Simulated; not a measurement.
Input and command of a calculation (plane waves; scalar-relativistic PAW potentials unless the input names others):

```yaml
crystal:
  lattice:
    - [4.2048870511, 0.0, 0.0]
    - [-2.1024435256, 3.6415390063, 0.0]
    - [0.0, 0.0, 6.5782067745]
  ATOMS:
    - { symbol: "Y", position: [0.0, 0.0, 0.0] }
    - { symbol: Al, position: [0.3333333333, 0.6666666667, 0.6447675395] }
    - { symbol: Al, position: [0.6666666667, 0.3333333333, 0.3552324605] }
    - { symbol: Si, position: [0.3333333333, 0.6666666667, 0.2596977796] }
    - { symbol: Si, position: [0.6666666667, 0.3333333333, 0.7403022204] }
basis:
  ecutwfc: 420
kpoints:
  mp_grid: { grid: [12, 12, 6] }
hamiltonian:
  xc: pbe
scf:
  occupations: { method: gaussian, width: 0.1 }
  max_iter: 80
output:
  forces: true
  eigenvalues: true
  stress: true
```

```bash
dft run input.yaml --threads 1 --pin off --max-ram 2560MiB --backend cpu --events-out ev --progress --plain --runs-dir out
```

Question: What is wrong with this input?

Answer: The program refuses it, because of a misspelt key (the key crystal.atoms typed as ATOMS). With the key spelt rightly it is accepted.

Abridged log:
```
Error: YAML parse error: error: line 6 column 3: unknown field `ATOMS`, expected one of checkpoint, saddle_side, structure_sha256, lattice, periodic, space_group, setting, atoms, reduce_to_primitive, conventional_axes, supercell, defects, symmetry, host
 --> <input>:6:3
  |
4 |     - [-2.1024435256, 3.6415390063, 0.0]
5 |     - [0.0, 0.0, 6.5782067745]
6 |   ATOMS:
  |   ^ unknown field `ATOMS`, expected one of checkpoint, saddle_side, structure_sha256, lattice, periodic, space_group, setting, atoms, reduce_to_primitive, conventional_axes, supercell, defects, symmetry, host
7 |     - { symbol: "Y", position: [0.0, 0.0, 0.0] }
8 |     - { symbol: Al, position: [0.3333333333, 0.6666666667, 0.644767…
  |
```